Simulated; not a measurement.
# SiC with nitrogen replacing Si: field gradients at two levels of theory

Cell: a supercell of SiC (zinc blende type, F-43m) built from an entry of the Crystallography Open Database (COD), with the ions relaxed around the defect (PBE).

Space group F-43m (No. 216); a = 13.0740 Å.

```
site  Wyckoff  site symmetry       x       y       z
   N       4a           -43m  0.0000  0.0000  0.0000
 Si2      48h            ..m  0.1655  0.0024  0.1655
 Si5      16e            .3m  0.3336  0.8336  0.1664
 Si9      16e            .3m  0.6668  0.6668  0.3332
Si15      24f           2.mm  0.5000  0.6663  0.5000
 C28      16e            .3m  0.0750  0.9250  0.0750
 C29      24g           2.mm  0.2500  0.9165  0.2500
 C33      48h            ..m  0.5834  0.7495  0.4166
 C41      16e            .3m  0.4167  0.5833  0.4167
 C54       4c           -43m  0.7500  0.2500  0.7500
```

One atom of each set is listed; the run and its k-mesh use a cell of 54 atoms with edges of 9.24, 9.24, 9.24 Å.

First run. Computed with an electronic-structure code: DFT, PBE, plane waves and PAW, scalar-relativistic, 420 eV cutoff, Γ-centred 3×3×3 k-points, Fermi–Dirac smearing 0.01 eV, cell charge +1.

```tsv
site	V_zz (10²¹ V/m²)	η
N	0.00	–
Si2	-1.49	0.60
Si5	-0.20	0.00
Si9	-0.12	0.00
Si15	-0.25	0.96
C28	5.41	0.00
C29	0.97	0.24
C33	0.086	0.36
C41	-0.037	0.00
```

Second run. The same atoms and settings, except that the functional is r2SCAN and the cutoff is 500 eV.

Task: What does the second run give?

Result: 

```tsv
site	V_zz	η	change of V_zz
N	0.00	–	0.00
Si2	-1.49	0.60	0.00
Si5	-0.21	0.00	-0.01
Si9	-0.12	0.00	0.00
Si15	-0.25	0.99	0.00
C28	5.63	0.00	+0.22
C29	1.00	0.23	+0.03
C33	0.086	0.33	0.00
C41	-0.034	0.00	0.00
```

The largest change of V_zz is on C28, from 5.41 to 5.63. In per cent, |V_zz| changes by 0 on Si, +3 to +4 on C (all sites that start above 0.5). Other sites without a gradient aren't listed.

The defect repeats with the cell of 54 atoms, so it feels its images: sites between two images don't show the values beside a lone defect, and zeros or small values of η there can come from the images' arrangement. The relaxation keeps the site symmetry -43m of the start, so the impurity can't leave its site; a start off the site could end lower. A uniform background compensates the cell's charge.

Time and hardware: of two timed runs behind this (inputs of 54 atoms), the shorter needed 2.4 min of wall time and the longer 3.7 min, on one thread of Arm Neoverse V1. Launch command: `dft run input.yaml --threads 1 --pin off --max-ram 3072MiB --backend cpu --events-out ev --progress --plain --runs-dir out`. The hosts were shared, so the times are rough. The program was a development build.
